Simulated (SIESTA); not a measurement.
Crystal: InPt3 (Yixunite).

```
CELL_PARAMETERS angstrom
3.98800 0.00000 0.00000
0.00000 3.98800 0.00000
0.00000 0.00000 3.98800
ATOMIC_POSITIONS crystal
Pt 0.50000 0.00000 0.50000
Pt 0.00000 0.50000 0.50000
Pt 0.50000 0.50000 0.00000
In 0.00000 0.00000 0.00000
```

| Quantity | Value |
| --- | --- |
| Program | SIESTA 5.4.2 |
| Task | single point |
| Functional | PBEsol |
| Potentials or basis | PseudoDojo 0.4 standard (PBEsol files) |
| Basis | DZP (energy shift 0.003 Ry; two zetas on semicore shells) |
| Grid cutoff | 800 Ry |
| Energy shift | 0.003 Ry |
| k mesh | 7 × 7 × 7 |
| Occupations | fermi-dirac, width 0.05 eV |
| Spin | no spin polarisation |

On this cell: pressure 4.9 GPa; largest force zero by symmetry; band gap on the k mesh none (metal or under the smearing width).

The same run follows on a disturbed copy (atoms moved at random, drawn with an rms of 0.05 Å):

```
CELL_PARAMETERS angstrom
3.98800 0.00000 0.00000
0.00000 3.98800 0.00000
0.00000 0.00000 3.98800
ATOMIC_POSITIONS crystal
Pt 0.50603 0.98981 0.50909
Pt 0.99686 0.49858 0.50899
Pt 0.50158 0.50042 0.00604
In 0.00379 0.99800 0.98825
```

Problem. What changes?

Solution. The energy (extrapolated to zero smearing) moves by +13.1 meV/atom; pressure 5.5 GPa; largest force 0.854 eV/Å; band gap on the k mesh none (metal or under the smearing width).

Forces in eV/Å, atoms in the order of the input:
```
Pt  -0.283  0.491 -0.581
Pt   0.346 -0.283 -0.581
Pt  -0.125 -0.349  0.322
In   0.064  0.142  0.840
```

Stress tensor (GPa, compression positive):
```
 5.49 -0.14  0.04
-0.14  5.58 -0.02
 0.04 -0.02  5.49
```

Caveats: short orbitals over semicore shells can move pressures by several GPa; the basis of atomic orbitals isn't converged, which shifts pressures, moduli and gaps.

Of two timed runs behind this (PBEsol single point; inputs of 4 atoms), the shorter took 2.4 min of wall time and the longer 2.7 min, on one thread of Arm Neoverse V2. Launch command of the longer: `siesta < InPt3.fdf > InPt3.out 2>&1`. The hosts were shared with other jobs, which can slow a run.
